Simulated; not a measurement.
## Two runs on EuN

The cell is COD entry 9008631, as deposited and not checked against the literature; nothing was relaxed. The listed cell was then made from it by scaling, straining or moving an atom.

First run: DFT, PBE, all-electron PAW with datasets made for the crystal, scalar-relativistic.

Command: `dft run input.yaml --threads 1 --pin off --max-ram 3072MiB --backend cpu --events-out ev --progress --plain --runs-dir out` The run took 110 s on 1 thread of Arm Neoverse V1, on a shared host.

```yaml
crystal:
  lattice:
    - [0.0, 2.507, 2.507]
    - [2.507, 0.0, 2.507]
    - [2.507, 2.507, 0.0]
  atoms:
    - { symbol: Eu, position: [0.0, 0.0, 0.0], spin: 7.0 }
    - { symbol: "N", position: [0.5092118069, 0.5092118069, 0.5092118069] }
magnetization:
  spin_polarized: true
kpoints:
  mp_grid: { grid: [11, 11, 11] }
scf:
  occupations: { method: fermi_dirac, width: 0.03 }
hamiltonian:
  xc: pbe
  pseudopotentials: { kind: all_electron, datasets: crystal }
output:
  forces: true
  stress: true
  eigenvalues: true
  efg: { contact_densities: true }
```

Result: converged; pressure 2.30 GPa; largest force 0.136 eV/Å; moment 6.00 μB; 9 SCF iterations.

Semilocal functionals without a Hubbard term describe localised f shells poorly; where the shell is localised, the real material differs.

No spin–orbit coupling, which matters for the heavy atoms here.

A second input differs as follows:

```diff
@@ -13,4 +13,6 @@
 scf:
   occupations: { method: fermi_dirac, width: 0.03 }
+  mixing: { algorithm: anderson, beta: 0.001, ndim: 1 }
+  max_iter: 50
 hamiltonian:
   xc: pbe
```

What is wrong with it, and what does the program do?

The fault is mixing far too weak. The run did not converge (13 SCF iterations). The log ends:
```
SCF iter   3: F=—  HF=-296563.360221 eV  |F-HF|=—  |Δ(HF+E_count)|=   2.42e-5  Δρ=1.19e-2 (↑1.19e-2 ↓5.42e-3)  dr2=3.30e-2  dr2_m=1.62e-2  M=6.000 μB ∫|m|=6.841 μB  β_m=0.00  ethr=1.51e-4  ⟨swp⟩=2.0  Hψ=8820  notcnv=0  defer=1
SCF iter   4: F=—  HF=-296563.360195 eV  |F-HF|=—  |Δ(HF+E_count)|=   2.55e-5  Δρ=1.19e-2 (↑1.19e-2 ↓5.40e-3)  dr2=3.28e-2  dr2_m=1.60e-2  M=6.000 μB ∫|m|=6.840 μB  β_m=0.00  ethr=1.50e-4  ⟨swp⟩=2.0  Hψ=8820  notcnv=0  defer=1
SCF iter   5: F=—  HF=-296563.360169 eV  |F-HF|=—  |Δ(HF+E_count)|=   2.59e-5  Δρ=1.18e-2 (↑1.18e-2 ↓5.38e-3)  dr2=3.26e-2  dr2_m=1.59e-2  M=6.000 μB ∫|m|=6.840 μB  β_m=0.00  ethr=1.49e-4  ⟨swp⟩=2.0  Hψ=8713  notcnv=0  defer=1
SCF iter   6: F=—  HF=-296563.360143 eV  |F-HF|=—  |Δ(HF+E_count)|=   2.61e-5  Δρ=1.18e-2 (↑1.18e-2 ↓5.36e-3)  dr2=3.24e-2  dr2_m=1.57e-2  M=6.000 μB ∫|m|=6.840 μB  β_m=0.00  ethr=1.48e-4  ⟨swp⟩=2.0  Hψ=8450  notcnv=0
SCF iter   7: F=—  HF=-296563.360117 eV  |F-HF|=—  |Δ(HF+E_count)|=   2.63e-5  Δρ=1.17e-2 (↑1.17e-2 ↓5.35e-3)  dr2=3.22e-2  dr2_m=1.56e-2  M=6.000 μB ∫|m|=6.840 μB  β_m=0.00  ethr=1.47e-4  ⟨swp⟩=2.0  Hψ=8393  notcnv=0
SCF iter   8: F=—  HF=-296563.360090 eV  |F-HF|=—  |Δ(HF+E_count)|=   2.64e-5  Δρ=1.17e-2 (↑1.17e-2 ↓5.33e-3)  dr2=3.19e-2  dr2_m=1.54e-2  M=6.000 μB ∫|m|=6.840 μB  β_m=0.00  ethr=1.46e-4  ⟨swp⟩=2.0  Hψ=8372  notcnv=0
SCF iter   9: F=—  HF=-296563.360064 eV  |F-HF|=—  |Δ(HF+E_count)|=   2.66e-5  Δρ=1.16e-2 (↑1.16e-2 ↓5.31e-3)  dr2=3.17e-2  dr2_m=1.53e-2  M=6.000 μB ∫|m|=6.839 μB  β_m=0.00  ethr=1.45e-4  ⟨swp⟩=2.0  Hψ=8397  notcnv=0
SCF iter  10: F=—  HF=-296563.360037 eV  |F-HF|=—  |Δ(HF+E_count)|=   2.67e-5  Δρ=1.16e-2 (↑1.16e-2 ↓5.29e-3)  dr2=3.15e-2  dr2_m=1.51e-2  M=6.000 μB ∫|m|=6.839 μB  β_m=0.00  ethr=1.44e-4  ⟨swp⟩=2.0  Hψ=8371  notcnv=0
SCF iter  11: F=—  HF=-296563.360010 eV  |F-HF|=—  |Δ(HF+E_count)|=   2.69e-5  Δρ=1.15e-2 (↑1.15e-2 ↓5.28e-3)  dr2=3.13e-2  dr2_m=1.50e-2  M=6.000 μB ∫|m|=6.839 μB  β_m=0.00  ethr=1.43e-4  ⟨swp⟩=2.0  Hψ=8390  notcnv=0
SCF iter  12: F=—  HF=-296563.359983 eV  |F-HF|=—  |Δ(HF+E_count)|=   2.70e-5  Δρ=1.15e-2 (↑1.15e-2 ↓5.26e-3)  dr2=3.11e-2  dr2_m=1.48e-2  M=6.000 μB ∫|m|=6.839 μB  β_m=0.00  ethr=1.42e-4  ⟨swp⟩=2.0  Hψ=8378  notcnv=0
SCF iter  13: F=—  HF=-296563.359956 eV  |F-HF|=—  |Δ(HF+E_count)|=   2.72e-5  Δρ=1.14e-2 (↑1.14e-2 ↓5.24e-3)  dr2=3.09e-2  dr2_m=1.47e-2  M=6.000 μB ∫|m|=6.839 μB  β_m=0.00  ethr=1.42e-4  ⟨swp⟩=2.0  Hψ=8420  notcnv=0
Error: did not converge after 50 iterations: onsite_residual = 1.28e-1 (threshold 6.25e-8), under the density mixer `anderson`; raise `scf.max_iter`, which need not help a stalled SCF, or adjust the mixing (`scf.mixing`) or, under a smearing, its width (`scf.occupations.width`, in either direction: another width is another result); this SCF holds its density and magnetisation to the symmetry operations that it keeps, and cannot end on a state that breaks one of them: if the state sought breaks one, re-run with `crystal.symmetry.detect: false`, without `crystal.symmetry.time_reversal: true`, on a non-collinear deck whose state breaks time reversal, with `crystal.symmetry.time_reversal: false` beside it (there exact exchange or a DFT+U term alone can polarise the run; a magnetic state wants starting moments), where the deck allows it (that run may end on another state, and need not converge either); this run sums exchange and correlation on more points than the dense box has (`basis.xc_grid`), where a deck that converges on the dense box may not converge: try another level (where the key is left out runs that use forces, runs that use the stress, dielectric runs by a finite field, finite-displacement phonons, runs of phonons.displacement_patterns under a GGA or a meta-GGA, phonons by method: dfpt, dielectric runs by the response, runs on support functions, runs on PAW files under a meta-GGA or a hybrid on one, runs at kind: all_electron or under a hybrid on a GGA, runs under a text's formulas of a gradient, and runs on PAW files that evaluate rPW86 or Becke's exchange or LYP's correlation can take a finer level, which can go by the root key accuracy; a number is taken as typed), or, where it is served, `1`, the dense box, on which forces and the stress change with where the atoms sit on the grid; a lower level also moves a field's Born charges, by the response (dielectric, § Limitations, in the input reference) or by a finite field; under a meta-GGA, try another mixer (`scf.mixing.algorithm: broyden`); mind that the stability of the state on which such a run converges can go unchecked at the default of `scf.lower_state_search`; see `basis.xc_grid`, Limitations; 37 of the iterations were those of the single point that the run made ahead, and this SCF had the rest of `scf.max_iter`
```
